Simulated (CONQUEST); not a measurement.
**BaF2 (Frankdicksonite) in CONQUEST: convergence with k mesh**

BaF2 (Frankdicksonite):

```
Ba F
1.0
     4.38413    0.00000    0.00000
     0.00000    4.38413    0.00000
     0.00000    0.00000    6.20010
Ba F
2 4
Direct
  0.01664 0.95811 0.00611
  0.51664 0.45811 0.50611
  0.49062 0.98780 0.76023
  0.99062 0.48780 0.26023
  0.49585 0.99642 0.23839
  0.99585 0.49642 0.73839
```

The cell isn't the ideal one: atoms moved at random.

```yaml
Program: CONQUEST 1.3
Task: convergence study
Functional: PBEsol
Potentials_or_basis: PseudoDojo NC PBEsol, SZP, grid cutoff 150 Ha
k_mesh: 1 × 1 × 1
Occupations: fermi-dirac, width 0.05 eV
Spin: no spin polarisation
```

These are the settings of the first run; the series varies k mesh, with any setting tied to it.

Hardware: 1 thread of Intel(R) Xeon(R) 6975P-C (Granite Rapids) (shared host).

| k mesh | energy less the tightest run, at zero smearing (meV/atom) | pressure (GPa) | largest force (eV/Å) | gap on the mesh (eV) | SCF cycles | CPU time (s) | peak memory (GiB) |
| --- | --- | --- | --- | --- | --- | --- | --- |
| 1 × 1 × 1 | -107.76 | -2.96 | 0.759 | 6.333 | 7 | 36 | 1.2 |
| 2 × 2 × 1 | 0.37 | 0.25 | 0.700 | 6.243 | 7 | 38 | 1.2 |
| 2 × 2 × 2 | 10.37 | 0.12 | 0.682 | 6.214 | 7 | 38 | 1.2 |
| 3 × 3 × 2 | -2.05 | -0.12 | 0.712 | 6.231 | 7 | 39 | 1.2 |
| 4 × 4 × 3 | -1.09 | -0.16 | 0.710 | 6.222 | 7 | 44 | 1.2 |
| 5 × 5 × 3 | -0.50 | -0.17 | 0.709 | 6.221 | 7 | 46 | 1.2 |
| 5 × 5 × 4 | -0.44 | -0.17 | 0.709 | 6.222 | 7 | 52 | 1.2 |
| 6 × 6 × 5 | -0.18 | -0.17 | 0.708 | 6.223 | 7 | 66 | 1.2 |
| 8 × 8 × 6 | -0.02 | -0.17 | 0.707 | 6.220 | 7 | 100 | 1.2 |
| 9 × 9 × 6 | 0.00 | -0.17 | 0.707 | 6.220 | 7 | 110 | 1.2 |

Against the tightest run, the energy stays within 1 meV/atom from 5 × 5 × 3 on; the pressure stays within 0.1 GPa from 3 × 3 × 2 on; the largest force stays within 0.005 eV/Å from 3 × 3 × 2 on; the gap on the mesh stays within 0.01 eV from 4 × 4 × 3 on. Meshes of other sizes hit other points, so gaps and Fermi surfaces needn't settle smoothly. The tightest run that finished is the yardstick and may itself not be fully converged.

Caveat, for the tightest run too: the atomic basis is small; spin-orbit coupling is left out, which moves the levels of the heavy elements; an odd mesh through Γ misses points on the zone boundary, where band edges often lie; the basis of atomic orbitals isn't converged, which shifts pressures, moduli and gaps.
